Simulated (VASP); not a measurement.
# Al3Cu2 (P-3m1) in VASP: notebook

One crystal, Al3Cu2, is run at these levels: PBE, vdW-DF; tasks: single point, relaxation of the atoms, molecular dynamics.

Everything below comes from runs of VASP 6.6.1. Logs are shortened: lines on timing, memory, paths and dates and some standing lists are left out, and cuts for length are marked.

## (1) The crystal as given

Symmetry: P-3m1, No. 164, trigonal system. The conventional cell has a = 4.092 Å, b = 4.092 Å, c = 4.993 Å, α = 90.00°, β = 90.00°, γ = 120.00°. Around Cu (site symmetry 3m) lie 8 Al at 2.44 to 2.55 Å. Al (site symmetry 3m) has 5 Cu at 2.44 to 2.55 Å and 3 Al at 2.80 Å as nearest neighbours. Al (site symmetry -3m) is surrounded by 6 Cu at 2.49 Å.

The cell comes from a database or a generator and needn't be the stable form of this composition.

## (2) Single point, PBE

Input file INCAR:

```
ALGO = Fast ; EDIFF = 1E-6
ENCUT = 520 ; GGA = PE
ISIF = 2 ; ISMEAR = 0
LASPH = T ; LCHARG = F
LREAL = F ; LWAVE = F
NELM = 80 ; PREC = Accurate
SIGMA = 0.05
```

Input file KPOINTS:

```
k-points
0
Gamma
  8 8 6
```

Input file POSCAR:

```
Al3Cu2
4.092
    0.999988181036      0.000000000000      0.000000000000
   -0.499994090518      0.866015168255      0.000000000000
    0.000000000000      0.000000000000      1.220131647116
Cu Al
2 3
Direct
    0.6666666667      0.3333333333      0.1604878700
    0.3333333333      0.6666666667      0.8395121300
    0.6666666667      0.3333333333      0.6500746500
    0.3333333333      0.6666666667      0.3499253500
    0.0000000000      0.0000000000      0.0000000000
```

Potentials or basis: VASP PAW PBE potentials, release 64 (Cu, Al).

The run is started by

```sh
cat potpaw_PBE.64/Cu/POTCAR potpaw_PBE.64/Al/POTCAR > POTCAR
mpirun -np 1 vasp_std > vasp.out
```

OUTCAR:

```text
EDIFF = 1E-6
   ENCUT = 520
   GGA = PE
   ISIF = 2
   ISMEAR = 0
   LASPH = T
   LREAL = F
   NELM = 80
   PREC = Accurate

 ion  position               nearest neighbor table
   1  0.667  0.333  0.160-   3 2.44   5 2.49   5 2.49   5 2.49   4 2.54   4 2.54   4 2.54   3 2.55

   2  0.333  0.667  0.840-   4 2.44   5 2.49   5 2.49   5 2.49   3 2.54   3 2.54   3 2.54   4 2.55

   3  0.667  0.333  0.650-   1 2.44   2 2.54   2 2.54   2 2.54   1 2.55   4 2.80   4 2.80   4 2.80
                             5 2.94   5 2.94   5 2.94
   4  0.333  0.667  0.350-   2 2.44   1 2.54   1 2.54   1 2.54   2 2.55   3 2.80   3 2.80   3 2.80
                             5 2.94   5 2.94   5 2.94
   5  0.000  0.000  0.000-   1 2.49   2 2.49   2 2.49   1 2.49   1 2.49   2 2.49   3 2.94   4 2.94
                             3 2.94   4 2.94   3 2.94   4 2.94

  LATTYP: Found a hexagonal cell.
 ALAT       =     4.0919516368
 C/A-ratio  =     1.2201460680

  Lattice vectors:

 A1 = (   4.0919516368,   0.0000000000,   0.0000000000)
 A2 = (  -2.0459758184,   3.5437340685,   0.0000000000)
 A3 = (   0.0000000000,   0.0000000000,   4.9927787000)

Analysis of symmetry for initial positions (statically):
=====================================================================
 Subroutine PRICEL returns:
 Original cell was already a primitive cell.

 Routine SETGRP: Setting up the symmetry group for a
 hexagonal supercell.

 Subroutine GETGRP returns: Found 12 space group operations
 (whereof 12 operations were pure point group operations)
 out of a pool of 24 trial point group operations.

The static configuration has the point symmetry D_3d.

Analysis of symmetry for dynamics (positions and initial velocities):
=====================================================================
 Subroutine PRICEL returns:
 Original cell was already a primitive cell.

 Routine SETGRP: Setting up the symmetry group for a
 hexagonal supercell.

 Subroutine GETGRP returns: Found 12 space group operations
 (whereof 12 operations were pure point group operations)
 out of a pool of 24 trial point group operations.

The dynamic configuration has the point symmetry D_3d.

 Subroutine INISYM returns: Found 12 space group operations
 (whereof 12 operations are pure point group operations),
 and found     1 'primitive' translations

----------------------------------------------------------------------------------------

                                     Primitive cell

  volume of cell :      72.3992

  direct lattice vectors                    reciprocal lattice vectors
     4.091951637  0.000000000  0.000000000     0.244382165  0.141094109  0.000000000
    -2.045975818  3.543734068  0.000000000     0.000000000  0.282188217  0.000000000
     0.000000000  0.000000000  4.992778700     0.000000000  0.000000000  0.200289270

  length of vectors
     4.091951637  4.091951637  4.992778700     0.282188217  0.282188217  0.200289270

  position of ions in fractional coordinates (direct lattice)
     0.666666667  0.333333333  0.160487870
     0.333333333  0.666666667  0.839512130
     0.666666667  0.333333333  0.650074650
     0.333333333  0.666666667  0.349925350
     0.000000000  0.000000000  0.000000000

  ion indices of the primitive-cell ions
   primitive index   ion index
                 1           1
                 2           2
                 3           3
                 4           4
                 5           5

----------------------------------------------------------------------------------------

 KPOINTS: k-points

Automatic generation of k-mesh.
 Grid dimensions read from file:
 generate k-points for:    8    8    6

 Generating k-lattice:

  Cartesian coordinates                     Fractional coordinates (reciprocal lattice)
     0.030547771  0.017636764  0.000000000     0.125000000  0.000000000  0.000000000
     0.000000000  0.035273527  0.000000000     0.000000000  0.125000000  0.000000000
     0.000000000  0.000000000  0.033381545     0.000000000  0.000000000  0.166666667

  Length of vectors
     0.035273527  0.035273527  0.033381545

  Shift w.r.t. Gamma in fractional coordinates (k-lattice)
     0.000000000  0.000000000  0.000000000

 Subroutine IBZKPT returns following result:
 ===========================================

 Found     50 irreducible k-points:

 Following reciprocal coordinates:
            Coordinates               Weight
  0.000000  0.000000  0.000000      1.000000
  0.125000 -0.000000  0.000000      6.000000
  0.250000 -0.000000  0.000000      6.000000
  0.375000 -0.000000  0.000000      6.000000
  0.500000 -0.000000  0.000000      3.000000
  0.125000  0.125000  0.000000      6.000000
[... 16 lines left out ...]
 -0.125000  0.500000  0.166667     12.000000
  0.250000  0.250000  0.166667     12.000000
 [... further k-points ...]
   k-points           NKPTS =     50   k-points in BZ     NKDIM =     50   number of bands    NBANDS=     19
   number of dos      NEDOS =    301   number of ions     NIONS =      5
   total plane-waves  NPLWV =  36000
   dimension x,y,z NGX =    30 NGY =   30 NGZ =   40
   dimension x,y,z NGXF=    60 NGYF=   60 NGZF=   80
   ions per type =               2   3
   NGX,Y,Z   is equivalent  to a cutoff of  12.19, 12.19, 13.32 a.u.
   NGXF,Y,Z  is equivalent  to a cutoff of  24.38, 24.38, 26.64 a.u.
 SYSTEM =  unknown system
   PREC   = accura    normal or accurate (medium, high low for compatibility)
   ISTART =      0    job   : 0-new  1-cont  2-samecut
   ICHARG =      2    charge: 1-file 2-atom 10-const
   ISPIN  =      1    spin polarized calculation?
   LNONCOLLINEAR =      F non collinear calculations
   LSORBIT =      F    spin-orbit coupling
   LASPH  =      T    aspherical Exc in radial PAW
   ENCUT  =  520.0 eV  38.22 Ry    6.18 a.u.   7.61  7.61  9.28*2*pi/ulx,y,z
   NELM   =     80;   NELMIN=  2; NELMDL= -5     # of ELM steps
   EDIFF  = 0.1E-05   stopping-criterion for ELM
   LREAL  =      F    real-space projection
   EDIFFG = 0.1E-04   stopping-criterion for IOM
   NSW    =      0    number of steps for IOM
   IBRION =     -1    ionic relax: 0-MD 1-quasi-New 2-CG
   NFREE  =      0    steps in history (QN), initial steepest desc. (CG)
   ISIF   =      2    stress and relaxation
   ISYM   =      2    0-nonsym 1-usesym 2-fastsym
   POTIM  = 0.5000    time-step for ionic-motion
   TEBEG  =    0.0;   TEEND  =   0.0 temperature during run
   PSTRESS=    0.0 pullay stress
   NELECT =      31.0000    total number of electrons
   NUPDOWN=      -1.0000    fix difference up-down
   EMIN   =  10.00;   EMAX   =-10.00  energy-range for DOS
   EFERMI =   0.00;   METHOD = LEGACY
   ISMEAR =     0;   SIGMA  =   0.05  broadening in eV -4-tet -1-fermi 0-gaus
   EFERMI_NEDOS =   21; number of points for ismear=-14 and -15
   IALGO  =     68    algorithm
   IMIX   =      4    mixing-type and parameters
     AMIX     =   0.40;   BMIX     =  1.00
     AMIX_MAG =   1.60;   BMIX_MAG =  1.00
  volume/ion in A,a.u.               =      14.48        97.71
  Fermi-wavevector in a.u.,A,eV,Ry     =   1.233912  2.331755 20.715388  1.522538
  Thomas-Fermi vector in A             =   2.368623
   LORBIT       =      0    0 simple, 1 ext, 2 COOP (PROOUT), +10 PAW based schemes
   GGA     = PE    functional components
   LHFCALC =     F    Hartree Fock is set to
   AEXX    =    0.0000 exact exchange contribution
   IVDW    =     0    specifies the selected vdW correction
   LEPSILON=     F    determine dielectric tensor
   LRPA    =     F    only Hartree local field effects (RPA)
 non-spin polarized calculation
 RMM-DIIS sequential band-by-band and
 Gauss-broadening in eV      SIGMA  =   0.05
  energy-cutoff  :      520.00
  volume of cell :       72.40
 maximum number of plane-waves:      2010
   NGX = 15   NGY = 15   NGZ = 19

 number of electron      30.9999996 magnetization

 Free energy of the ion-electron system (eV)
  ---------------------------------------------------
  ext. energy  EPLUGINS =         0.00000000
  ---------------------------------------------------
  free energy    TOTEN  =       -19.44867603 eV

  energy without entropy =      -19.44746287  energy(sigma->0) =      -19.44806945

 E-fermi :   8.3829     XC(G=0): -10.9644

 val. band max:        8.3789966955   @ k =   0.3750  -0.0000   0.5000
 cond. band min:       8.4301843069   @ k =   0.0000   0.0000   0.1667
 fundamental gap:      0.0511876115
 Fermi energy:         8.3829058741

 k-point     1 :       0.0000    0.0000    0.0000
  band No.  band energies     occupation
      1      -2.8571      2.00000
      2       1.9636      2.00000
      3       2.5116      2.00000
      4       3.0614      2.00000
      5       3.0614      2.00000
      6       3.4169      2.00000
[... 11 lines left out ...]
     18      10.9720      0.00000
     19      11.3229      0.00000

 k-point     2 :       0.1250   -0.0000    0.0000
  band No.  band energies     occupation
      1      -2.6713      2.00000
      2       2.0566      2.00000
      3       2.4922      2.00000
      4       3.1018      2.00000
      5       3.1176      2.00000
      6       3.3792      2.00000
[... 11 lines left out ...]
     18      11.9813      0.00000
     19      12.0525      0.00000

 k-point     3 :       0.2500   -0.0000    0.0000
  band No.  band energies     occupation
      1      -2.1199      2.00000
      2       2.2239      2.00000
      3       2.3284      2.00000
      4       3.0900      2.00000
      5       3.2686      2.00000
      6       3.3576      2.00000
[... 11 lines left out ...]
     18      10.7063      0.00000
     19      12.0815      0.00000

 k-point     4 :       0.3750   -0.0000    0.0000
  band No.  band energies     occupation
      1      -1.2287      2.00000
      2       1.3877      2.00000
      3       2.3209      2.00000
      4       3.0783      2.00000
      5       3.4138      2.00000
      6       3.4310      2.00000
[... 407 lines left out ...]
     18       9.7075      0.00000
     19      10.2504      0.00000

 k-point    23 :      -0.1250    0.5000    0.1667
  band No.  band energies     occupation
      1      -0.3970      2.00000
      2       0.9476      2.00000
      3       2.1528      2.00000
      4       3.1311      2.00000
      5       3.1960      2.00000
      6       3.3916      2.00000
[... 11 lines left out ...]
     18       9.6683      0.00000
     19      10.3155      0.00000

 k-point    24 :       0.2500    0.2500    0.1667
  band No.  band energies     occupation
      1      -0.5562      2.00000
      2       1.7508      2.00000
      3       1.8125      2.00000
      4       2.7417      2.00000
      5       3.2908      2.00000
      6       3.3648      2.00000
[... 11 lines left out ...]
     18      10.8162      0.00000
     19      11.2147      0.00000

 [... further k-points ...]

------------------------ aborting loop because EDIFF is reached ----------------------------------------

  FORCE on cell =-STRESS in cart. coord.  units (eV):
  Direction    XX          YY          ZZ          XY          YZ          ZX
  --------------------------------------------------------------------------------------
  -------------------------------------------------------------------------------------
  Total        2.0026228      2.0026228      1.9891723      0.0000000      0.0000000      0.0000000
  in kB       44.3175570     44.3175570     44.0199009      0.0000000      0.0000000      0.0000000
  external PRESSURE =      44.2183383 kB  Pullay stress =       0.0000000 kB

 VOLUME and BASIS-vectors are now :
 -----------------------------------------------------------------------------
  energy-cutoff  :      520.00
  volume of cell :       72.40
      direct lattice vectors                 reciprocal lattice vectors
     4.091951637  0.000000000  0.000000000     0.244382165  0.141094109  0.000000000
    -2.045975818  3.543734068  0.000000000     0.000000000  0.282188217  0.000000000
     0.000000000  0.000000000  4.992778700     0.000000000  0.000000000  0.200289270

 POSITION                                       TOTAL-FORCE (eV/Angst)
 -----------------------------------------------------------------------------------
      2.04598      1.18124      0.80128        -0.000000     -0.000000     -0.010044
     -0.00000      2.36249      4.19150         0.000000      0.000000      0.010044
      2.04598      1.18124      3.24568        -0.000000     -0.000000     -0.108368
     -0.00000      2.36249      1.74710         0.000000      0.000000      0.108368
      0.00000      0.00000      0.00000        -0.000000      0.000000      0.000000
 -----------------------------------------------------------------------------------
    total drift:                               -0.000000      0.000000      0.000000

  FREE ENERGIE OF THE ION-ELECTRON SYSTEM (eV)
  ---------------------------------------------------
  free  energy   TOTEN  =       -19.4486760324 eV

  energy  without entropy=      -19.4474628727  energy(sigma->0) =      -19.44806945
```

It took 43 s on 1 thread of Intel Xeon 6975P-C (Granite Rapids), shared host; peak memory 0.22 GiB.

What came out:

```
Free energy            : -19.4487 eV
Pressure               : 4.4 GPa
Largest force          : 0.108 eV/Å
Band gap on the k mesh : none (metal or under the smearing width)
```

Forces in eV/Å, atoms in the order of the input:
```
Cu   0.000  0.000 -0.010
Cu   0.000  0.000  0.010
Al   0.000  0.000 -0.108
Al   0.000  0.000  0.108
Al   0.000  0.000  0.000
```

## (3) Single point, PBE

Input file run.py:

```python
from ase.calculators.vasp import Vasp
from ase.dft.bandgap import bandgap
from ase.spacegroup import crystal

atoms = crystal(
    ['Cu', 'Al', 'Al'],
    basis=[[0.6666666667, 0.3333333333, 0.16048787], [0.6666666667, 0.3333333333, 0.65007465], [0.0, 0.0, 0.0]],
    spacegroup=164,
    setting=1,
    cellpar=[4.09195164, 4.09195164, 4.9927787, 90.0, 90.0, 120.0],
    primitive_cell=True,
)
calc = Vasp(
    directory='calc',
    xc='pbe',
    pp='PBE',
    setups='recommended',
    prec='Accurate',
    encut=520,
    ediff=1e-07,
    ismear=0,
    sigma=0.05,
    lreal=False,
    lasph=True,
    nelm=60,
    algo='Normal',
    isif=2,
    lwave=False,
    lcharg=False,
    kpts=[8, 8, 6],
    gamma=True,
)
atoms.calc = calc

print('energy (eV):', atoms.get_potential_energy())
print('free energy (eV):', atoms.get_potential_energy(force_consistent=True))
print('forces (eV/A):')
print(atoms.get_forces())
print('stress (eV/A^3, Voigt):', atoms.get_stress())
print('Fermi level (eV):', calc.get_fermi_level())
gap, top, bottom = bandgap(calc)
print('band gap (eV):', gap, 'from (spin, k, band)', top, 'to', bottom)
```

Potentials or basis: VASP PAW PBE potentials, release 64 (Cu, Al).

The run is started by

```sh
python run.py
```

Wall time 35 s (1 thread of Intel Xeon 6975P-C (Granite Rapids), shared host); peak memory 0.21 GiB.

Results (log left out):

```yaml
Free_energy: -19.4487 eV
Pressure: 4.0 GPa
Largest_force: 0.111 eV/Å
Band_gap_on_the_k_mesh: none (metal or under the smearing width)
```

Forces in eV/Å, atoms in the order of the input:
```
Cu   0.000  0.000 -0.008
Cu   0.000  0.000  0.008
Al   0.000  0.000 -0.111
Al   0.000  0.000  0.111
Al   0.000  0.000  0.000
```

Stress tensor (GPa, compression positive):
```
4.08 0.00 0.00
0.00 4.08 0.00
0.00 0.00 3.97
```

Levels at points of the mesh, in eV from the Fermi level:
| k point | band 12 | band 13 | band 14 | band 15 | band 16 | band 17 | band 18 | band 19 |
| --- | --- | --- | --- | --- | --- | --- | --- | --- |
| (0.00, 0.00, 0.00) | -3.65 | -3.58 | -0.13 | -0.13 | 1.38 | 1.38 | 2.59 | 2.94 |
| (0.50, 0.00, 0.00) | -4.06 | -3.01 | -2.96 | -2.53 | -0.76 | -0.06 | 0.45 | 3.03 |
| (0.00, 0.00, 0.50) | -4.13 | 1.24 | 1.24 | 1.39 | 1.39 | 1.85 | 2.44 | 2.47 |
| (0.50, 0.00, 0.50) | -4.17 | -4.09 | -3.49 | -1.72 | -0.14 | 0.80 | 0.98 | 5.17 |

## (4) Relaxation of the atoms, vdW-DF (atoms moved at random, drawn with an rms of 0.02 Å)

Input file INCAR:

```
PREC = Accurate
ENCUT = 520
EDIFF = 1E-6
ISMEAR = 1
SIGMA = 0.2
LREAL = False
LASPH = True
NELM = 60
ALGO = Normal
ISIF = 2
LWAVE = False
LCHARG = False
GGA = RE
LUSE_VDW = True
AGGAC = 0.0
IBRION = 2
NSW = 40
EDIFFG = -0.005
```

Input file KPOINTS:

```
regular mesh
0
Gamma
  8 8 6
```

Input file POSCAR:

```
Al3Cu2
4.092
    0.999988181036      0.000000000000      0.000000000000
   -0.499994090518      0.866015168255      0.000000000000
    0.000000000000      0.000000000000      1.220131647116
Cu Al
2 3
Direct
    0.6664770000      0.3330640000      0.1612890000
    0.3326000000      0.6648750000      0.8395870000
    0.6632760000      0.3257910000      0.6504160000
    0.3331340000      0.6667620000      0.3479830000
   -0.0014600000     -0.0012260000     -0.0007930000
```

The run is started by

```sh
cat potpaw_PBE.64/Cu/POTCAR potpaw_PBE.64/Al/POTCAR > POTCAR
mpirun -np 1 vasp_std > vasp.out
```

Run time: 11 min. Hardware: 1 thread of Intel Xeon 6975P-C (Granite Rapids), shared host; peak memory 0.6 GiB.

It converged, with:

```yaml
Free_energy: -6.4453 eV
Energy_gained_by_relaxing: 1.4 meV/atom
Ionic_steps: 12
Pressure_after_relaxing: 7.6 GPa
Largest_force_after_relaxing: 0.004 eV/Å
Band_gap_on_the_k_mesh: none (metal or under the smearing width)
```

Forces on the atoms (eV/Å):
```
Cu   0.000  0.002 -0.001
Cu   0.000  0.000  0.003
Al   0.000  0.000 -0.002
Al   0.000 -0.004  0.000
Al  -0.001  0.001  0.000
```

Stress tensor (GPa, compression positive):
```
7.47 0.00 0.00
0.00 7.49 0.00
0.00 0.00 7.89
```

Step by step:
| step | energy change (eV) | largest force (eV/Å) | pressure (GPa) |
| --- | --- | --- | --- |
| 1 | 0.0000 | 0.2617 | 7.68 |
| 2 | -0.0058 | 0.0818 | 7.43 |
| 3 | -0.0064 | 0.0600 | 7.67 |
| 4 | -0.0064 | 0.0604 | 7.61 |
| 5 | -0.0066 | 0.0391 | 7.61 |
| 6 | -0.0068 | 0.0249 | 7.66 |
| 7 | -0.0068 | 0.0162 | 7.64 |
| 8 | -0.0069 | 0.0140 | 7.64 |
| 9 | -0.0069 | 0.0076 | 7.68 |
| 10 | -0.0069 | 0.0078 | 7.60 |
| 11 | -0.0069 | 0.0076 | 7.65 |
| 12 | -0.0069 | 0.0036 | 7.62 |

Final structure:
```
Cu Al
1.0
     4.09195    0.00000    0.00000
    -2.04598    3.54373    0.00000
     0.00000    0.00000    4.99278
Cu Al
2 3
Direct
  0.66544 0.33114 0.16339
  0.33210 0.66445 0.83596
  0.66548 0.33120 0.64846
  0.33221 0.66469 0.35094
  0.99879 0.99779 0.99973
```

Levels at points of the mesh, in eV from the Fermi level:
```tsv
k point	band 12	band 13	band 14	band 15	band 16	band 17	band 18	band 19
(0.00, 0.00, 0.00)	-3.68	-3.61	-0.12	-0.12	1.40	1.40	2.58	3.00
(0.50, 0.00, 0.00)	-4.11	-2.97	-2.93	-2.53	-0.80	-0.09	0.53	3.01
(0.00, 0.50, 0.00)	-4.11	-2.97	-2.93	-2.53	-0.80	-0.09	0.53	3.01
(0.50, 0.50, 0.00)	-4.11	-2.97	-2.93	-2.53	-0.80	-0.09	0.53	3.01
(0.00, 0.00, 0.50)	-4.19	1.19	1.19	1.48	1.48	1.87	2.45	2.45
(0.50, 0.00, 0.50)	-4.22	-4.13	-3.54	-1.66	-0.18	0.84	0.99	5.22
(0.00, 0.50, 0.50)	-4.22	-4.13	-3.54	-1.66	-0.18	0.84	0.99	5.22
(0.50, 0.50, 0.50)	-4.22	-4.13	-3.54	-1.66	-0.18	0.84	0.99	5.22
```

Caveat: the PAW data sets were made with another functional, which shifts forces and pressure a little.

(Continued in part 2 of 2.)
